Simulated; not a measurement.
**One structure, 3 elements: TiNi, TiPd, TiPt**

Plane-wave DFT with scalar-relativistic PAW potentials, cutoff 500 eV, Γ-centred meshes chosen by cell and gap, Gaussian smearing with energies taken to zero width. Every cell was relaxed (cell and atoms) in a run of its own, within the symmetry of its start. Functional: r2SCAN.

All members share space group Pm-3m and the same sites; only the element on one set of sites changes (Ni, Pd, Pt). Members needn't be the stable form of their composition. Energies over the elements, where given, are against the elements' standard states in the same functional (H₂, N₂, O₂ and halogens uncorrected, Hg as a solid). The first member:

Space group Pm-3m (No. 221). a = 2.989 Å, b = 2.989 Å, c = 2.989 Å, α = 90.00°, β = 90.00°, γ = 90.00°
```
atom site symmetry x y z
  Ti    1b m-3m  0.5000  0.5000  0.5000
  Ni    1a m-3m  0.0000  0.0000  0.0000
```

| compound | V (Å³/atom) | a (Å) | energy over elements (eV/atom) |
| --- | --- | --- | --- |
| TiNi | 13.35 | 2.989 | -0.337 |
| TiPt | 15.79 | 3.161 | -0.839 |

Predict the member with Pd.

V (Å³/atom) 15.71, a (Å) 3.155, energy over elements (eV/atom) -0.459. Interpolating linearly in period between Ni and Pt would give 14.57 Å³/atom (7.3 % too small), with -0.588 eV/atom over the elements. Over the whole series the volume grows at each step down the group; all are metallic on the mesh; binding against the elements strengthens. Pt is hardly larger than Pd here (15.79 against 15.71 Å³/atom), as one expects from the lanthanide contraction and relativistic shrinking of 6s.

Spin-orbit coupling is left out, which matters for the bands of heavy elements.

Time and hardware: 7 timed runs behind this took 7.5 to 60 s of wall time each (median 35 s), on 1 to 4 threads of AMD EPYC 7B13 (Zen 3) or Arm Neoverse V2 (where recorded). Launch command of the longest: `dft run input.yaml --threads 1 --pin off --max-ram 2560MiB --backend cpu --events-out ev --progress --plain --runs-dir out`. Some hosts were shared, so the times are rough. The program was a development build.
